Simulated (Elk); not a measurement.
Files that Elk wrote for TmBi, in atomic units. Computed with DFT, PBE, all-electron APW+lo, Dirac cores, scalar-relativistic bands in Elk 11.2.3 with local patches.

```
CELL_PARAMETERS angstrom
0.00000 3.12004 3.12004
3.12004 0.00000 3.12004
3.12004 3.12004 0.00000
ATOMIC_POSITIONS crystal
Tm 0.50000 0.50000 0.50000
Bi 0.00000 0.00000 0.00000
```

The cell is the one relaxed in the Materials Project (mp-23234), not relaxed further here; entries there can be hypothetical.

The runs use a Γ-centred 8×8×8 k mesh, Fermi–Dirac smearing of 0.0272 eV, R·Kmax = 8 on the mean sphere radius, lmax = 10, spin-polarised from start moments Tm1 up, ending with a cell moment of 1.44 μB; no run of a second program bears this one out, and levels, gaps and moments can depend on Elk's basis and start.

Semilocal functionals without a Hubbard term describe localised f shells poorly; where the shell is localised, the real material differs.

LSJ.OUT

```
Expectation values are computed only over the muffin-tin
Species : 1 (Tm)
 atom : 1
  L :   0.7676049854E-16  0.4135493867E-17 -0.8880530588E-15
  S :    0.000000000       0.000000000      0.7057244884    
  J :   0.7676049854E-16  0.4135493867E-17  0.7057244884    
Species : 2 (Bi)
 atom : 1
  L :  -0.4177664154E-18 -0.4104972532E-18 -0.6669605189E-15
  S :    0.000000000       0.000000000      0.2687666924E-02
  J :  -0.4177664154E-18 -0.4104972532E-18  0.2687666924E-02
```

LINENGY.OUT

```
Species : 1 (Tm), atom : 1
 APW functions :
  l = 0, energy derivative = 0 :   0.1500000000    
  l = 1, energy derivative = 0 :   0.1500000000    
  l = 2, energy derivative = 0 :   0.1500000000    
  l = 3, energy derivative = 0 :   0.1500000000    
  l = 4, energy derivative = 0 :   0.1500000000    
  l = 5, energy derivative = 0 :   0.1500000000    
  l = 6, energy derivative = 0 :   0.1500000000    
  l = 7, energy derivative = 0 :   0.1500000000    
  l = 8, energy derivative = 0 :   0.1500000000    
  l = 9, energy derivative = 0 :   0.1500000000    
  l = 10, energy derivative = 0 :   0.1500000000    
 local-orbital functions :
  l.o. = 1, l = 0, energy derivative = 0 :   0.1500000000    
  l.o. = 1, l = 0, energy derivative = 1 :   0.1500000000    
  l.o. = 2, l = 1, energy derivative = 0 :   0.1500000000    
  l.o. = 2, l = 1, energy derivative = 1 :   0.1500000000    
  l.o. = 3, l = 2, energy derivative = 0 :   0.1500000000    
  l.o. = 3, l = 2, energy derivative = 1 :   0.1500000000    
  l.o. = 4, l = 3, energy derivative = 0 :   0.1500000000    
  l.o. = 4, l = 3, energy derivative = 1 :   0.1500000000    
  l.o. = 5, l = 3, energy derivative = 0 :   0.1500000000    
  l.o. = 5, l = 3, energy derivative = 0 :   0.1925298677    
  l.o. = 6, l = 0, energy derivative = 0 :   0.1500000000    
  l.o. = 6, l = 0, energy derivative = 0 :   -1.615745110    
  l.o. = 7, l = 1, energy derivative = 0 :   0.1500000000    
  l.o. = 7, l = 1, energy derivative = 0 :  -0.6241847075    
  l.o. = 8, l = 3, energy derivative = 0 :   0.1500000000    
  l.o. = 8, l = 3, energy derivative = 1 :   0.1500000000    
  l.o. = 8, l = 3, energy derivative = 2 :   0.1500000000    
Species : 2 (Bi), atom : 1
 APW functions :
  l = 0, energy derivative = 0 :   0.1500000000    
  l = 1, energy derivative = 0 :   0.1500000000    
  l = 2, energy derivative = 0 :   0.1500000000    
  l = 3, energy derivative = 0 :   0.1500000000    
  l = 4, energy derivative = 0 :   0.1500000000    
  l = 5, energy derivative = 0 :   0.1500000000    
  l = 6, energy derivative = 0 :   0.1500000000    
  l = 7, energy derivative = 0 :   0.1500000000    
  l = 8, energy derivative = 0 :   0.1500000000    
  l = 9, energy derivative = 0 :   0.1500000000    
  l = 10, energy derivative = 0 :   0.1500000000    
 local-orbital functions :
  l.o. = 1, l = 0, energy derivative = 0 :   0.1500000000    
  l.o. = 1, l = 0, energy derivative = 1 :   0.1500000000    
  l.o. = 2, l = 1, energy derivative = 0 :   0.1500000000    
  l.o. = 2, l = 1, energy derivative = 1 :   0.1500000000    
  l.o. = 3, l = 2, energy derivative = 0 :   0.1500000000    
  l.o. = 3, l = 2, energy derivative = 1 :   0.1500000000    
  l.o. = 4, l = 2, energy derivative = 0 :   0.1500000000    
  l.o. = 4, l = 2, energy derivative = 0 :  -0.5667794555    
  l.o. = 5, l = 0, energy derivative = 0 :   0.1500000000    
  l.o. = 5, l = 0, energy derivative = 0 :   0.2484885629E-01
```

EVALCORE.OUT

```
Species :    1 (Tm), atom :    1
 n =  1, l =  0, k =  1 :   -2175.998630    
 n =  2, l =  0, k =  1 :   -366.6709506    
 n =  2, l =  1, k =  1 :   -349.4450966    
 n =  2, l =  1, k =  2 :   -313.4211117    
 n =  3, l =  0, k =  1 :   -82.19530943    
 n =  3, l =  1, k =  1 :   -74.62345762    
 n =  3, l =  1, k =  2 :   -67.01660386    
 n =  3, l =  2, k =  2 :   -54.11444204    
 n =  3, l =  2, k =  3 :   -52.45230791    
 n =  4, l =  0, k =  1 :   -15.96457809    
 n =  4, l =  1, k =  1 :   -12.91996192    
 n =  4, l =  1, k =  2 :   -11.20084687    
 n =  4, l =  2, k =  2 :   -6.195032385    
 n =  4, l =  2, k =  3 :   -5.881859104    
Species :    2 (Bi), atom :    1
 n =  1, l =  0, k =  1 :   -3326.232740    
 n =  2, l =  0, k =  1 :   -596.7359674    
 n =  2, l =  1, k =  1 :   -573.2235674    
 n =  2, l =  1, k =  2 :   -487.9568978    
 n =  3, l =  0, k =  1 :   -143.7028539    
 n =  3, l =  1, k =  1 :   -133.1004146    
 n =  3, l =  1, k =  2 :   -114.0079552    
 n =  3, l =  2, k =  2 :   -96.67955844    
 n =  3, l =  2, k =  3 :   -92.63308512    
 n =  4, l =  0, k =  1 :   -32.65540076    
 n =  4, l =  1, k =  1 :   -28.04804337    
 n =  4, l =  1, k =  2 :   -23.34302859    
 n =  4, l =  2, k =  2 :   -15.86256062    
 n =  4, l =  2, k =  3 :   -14.98464352    
 n =  4, l =  3, k =  3 :   -5.278062882    
 n =  4, l =  3, k =  4 :   -5.076291519    
 n =  5, l =  0, k =  1 :   -5.357253564    
 n =  5, l =  1, k =  1 :   -3.761594769    
 n =  5, l =  1, k =  2 :   -2.855818968
```

(1) The reference level, the Fermi level, lies at 0.22156 Ha. How far below it, in eV, is the 3p3/2 level of the first atom?

Answers

(1) 1829.6 eV.

Cost: the Elk run behind this (2 atoms in its input) took 4.7 min (wall time) on one thread (processor not recorded).
